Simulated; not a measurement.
Input and command of a plane-wave DFT calculation:

```yaml
crystal:
  lattice:
    - [0.026363342, 2.8544263325, 2.8457753787]
    - [2.8749554991, -0.0245815991, 2.8967203198]
    - [2.8308779619, 2.8612937363, 0.0194959382]
  atoms:
    - { symbol: Mn, position: [0.7670477278, 0.7632669374, 0.7624637457], spin: -1.11 }
    - { symbol: Mn, position: [0.2539920362, 0.2635235872, 0.2476527977], spin: -1.22 }
    - { symbol: Mn, position: [-0.026707191, 0.0058644695, 0.0243778253], spin: 2.39 }
    - { symbol: Al, position: [0.4611946586, 0.5493287788, 0.5163129576] }
basis:
  ecutwfc: 250
kpoints:
  mp_grid: { grid: [10, 8, 10] }
hamiltonian:
  xc: pbesol
scf:
  occupations: { method: gaussian, width: 0.1 }
output:
  forces: true
  stress: true
  eigenvalues: true
  populations: true
magnetization:
  spin_polarized: true
```

```bash
dft run input.yaml --threads 1 --pin off --max-ram 2560MiB --backend cpu --events-out ev --progress --plain --runs-dir out
```

Processor: AMD EPYC (Zen 3), 1 thread, on a host shared with other jobs.

Q: How long does it run, and how much memory does it take?

A: About 4.4 min on 1 thread of AMD EPYC (Zen 3), on a shared host, peak memory 0.88 GiB. It solves 32 bands at 404 k points (the mesh reduced by symmetry) with about 411 plane waves, in 14 SCF iterations.
